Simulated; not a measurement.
The system is LaP.

```
La P
1.0
     0.00000    3.01250    3.01250
     3.01250    0.00000    3.01250
     3.01250    3.01250    0.00000
La P
1 1
Direct
  0.00000 0.00000 0.00000
  0.50000 0.50000 0.50000
```

Base run:

| Item | Value |
| --- | --- |
| Program | unnamed code |
| Functional | PBEsol |
| Potentials or basis | built-in PAW |
| Cutoff | 420 eV (not typed: the program's choice for these potentials) |
| k mesh | 8 × 8 × 8 |
| Occupations | fermi-dirac, width 0.05 eV |
| Spin | no spin polarisation |
| Hubbard terms | La f U = 4 eV |

Its results: band gap on the k mesh none (metal or under the smearing width); pressure -1.3 GPa.

Task: After a change of settings the same cell gave: band gap on the k mesh none (metal or under the smearing width); pressure -0.8 GPa. Which change was it?
A. hubbard terms from La f U = 4 eV to none; hubbard projectors from ortho-atomic (the default) to none
B. hubbard terms from La f U = 4 eV to La f U = 1 eV
C. hubbard terms from La f U = 4 eV to La f U = 8 eV

Result: C.

Caveats: the magnetic or orbital state may not be the lowest; U without spin polarisation on a metal has little footing; the PAW data sets come from PBE, with cores solved anew for the run's functional, which leaves a small shift of forces and pressure; the U is typed as a test and isn't derived for this compound.

Timing: 8 timed runs behind this (inputs of 2 atoms) needed 1.6 to 2.5 s of wall time each (median 2.5 s), on 2 threads of Intel Xeon Platinum 8488C (Sapphire Rapids). Launch command: `dft run input.yaml --threads 2 --pin off --max-ram 5632MiB --backend cpu --events-out ev --progress --plain --runs-dir out`. The hosts were shared, and the program was a development build.
